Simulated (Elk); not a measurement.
**Where the states of MnPt lie**

```
Mn Pt
1.0
     2.95072    0.00000    0.00000
     0.00000    2.95072    0.00000
     0.00000    0.00000    3.45371
Mn Pt
1 1
Direct
  0.00000 0.00000 0.00000
  0.50000 0.50000 0.50000
```

Conventional cell: a = 2.951 Å, b = 2.951 Å, c = 3.454 Å, α = 90.00°, β = 90.00°, γ = 90.00°. Mn (atom 1) has 8 Pt at 2.71 Å and 4 Mn at 2.95 Å as nearest neighbours. Pt (atom 2) has 8 Mn at 2.71 Å and 4 Pt at 2.95 Å as nearest neighbours.

Structure from Materials Project entry mp-1670 (possibly hypothetical), not relaxed further.

Runs of this kind can end on a higher state of the open shell or of the magnetic order, so this needn't be the ground state of the method.

No spin–orbit coupling, which matters for the heavy atoms here.

Level of theory: DFT, PBE, all-electron APW+lo, Dirac cores, scalar-relativistic bands (Elk 11.2.3 with local patches).

Sampling and basis: a Γ-centred 11×11×10 k mesh, Fermi–Dirac smearing of 0.0816 eV, R·Kmax = 8 on the mean sphere radius, lmax = 10, spin-polarised from start moments Mn1 up, Pt2 up, ending with a cell moment of 4.41 μB; no run of a second program bears this one out, and levels, gaps and moments can depend on Elk's basis and start.

States per eV and cell, averaged over 0.6 eV, from -9.6 to 6.4 eV, with energies (bin centres) from the Fermi level; empty bins are left out. The partial columns, the largest 4 alone, are parts inside the muffin-tin spheres by angular momentum, or the part between the spheres (interstitial), summed over atoms of an element and both spins.

```
E (eV)  spin-up  spin-down  Pt d  Mn d  interstitial  Pt s
  -9.4     0.01       0.00  0.00  0.00          0.00  0.00
  -8.8     0.05       0.01  0.00  0.00          0.03  0.02
  -8.2     0.09       0.06  0.00  0.00          0.07  0.05
  -7.6     0.13       0.10  0.01  0.00          0.11  0.07
  -7.1     0.20       0.14  0.02  0.01          0.16  0.10
  -6.5     0.39       0.21  0.10  0.03          0.25  0.15
  -5.9     0.85       0.36  0.41  0.13          0.41  0.17
  -5.3     1.45       0.73  1.01  0.30          0.60  0.12
  -4.8     1.58       1.26  1.56  0.42          0.66  0.07
  -4.2     1.62       1.57  1.86  0.51          0.64  0.04
  -3.6     1.97       1.39  1.81  0.79          0.58  0.04
  -3.0     1.53       1.49  1.59  0.74          0.49  0.04
  -2.4     1.75       1.60  1.66  1.12          0.42  0.03
  -1.9     2.47       0.84  1.23  1.60          0.34  0.03
  -1.3     2.30       0.47  0.96  1.43          0.25  0.02
  -0.7     1.61       0.40  0.83  0.85          0.20  0.02
  -0.1     0.56       0.42  0.30  0.43          0.15  0.02
   0.5     0.26       1.25  0.35  0.80          0.23  0.03
   1.0     0.31       1.98  0.46  1.31          0.33  0.04
   1.6     0.31       1.90  0.32  1.47          0.27  0.03
   2.2     0.28       1.86  0.26  1.57          0.20  0.02
   2.8     0.25       0.83  0.15  0.69          0.13  0.02
   3.3     0.23       0.48  0.10  0.35          0.13  0.02
   3.9     0.21       0.41  0.09  0.25          0.14  0.03
   4.5     0.23       0.32  0.08  0.18          0.14  0.04
   5.1     0.22       0.27  0.06  0.13          0.14  0.05
   5.7     0.25       0.23  0.06  0.10          0.14  0.07
   6.2     0.33       0.24  0.07  0.11          0.16  0.10
```

Question: Which of the resolved shells contributes most within 0.3 eV of the Fermi level?

Answer: Mn d, with 46 % of all states there; Pt d follows with 26 %.

Question: Where is the centre of the filled Pt d states between -15 eV and the top of the filled states?

Answer: -3.26 eV from the Fermi level.

Run time: the Elk run behind this (2 atoms in its input) needed 6.8 min on one thread of Arm Neoverse V2. Launch command: `OMP_NUM_THREADS=1 elk`. The host was shared with other jobs.
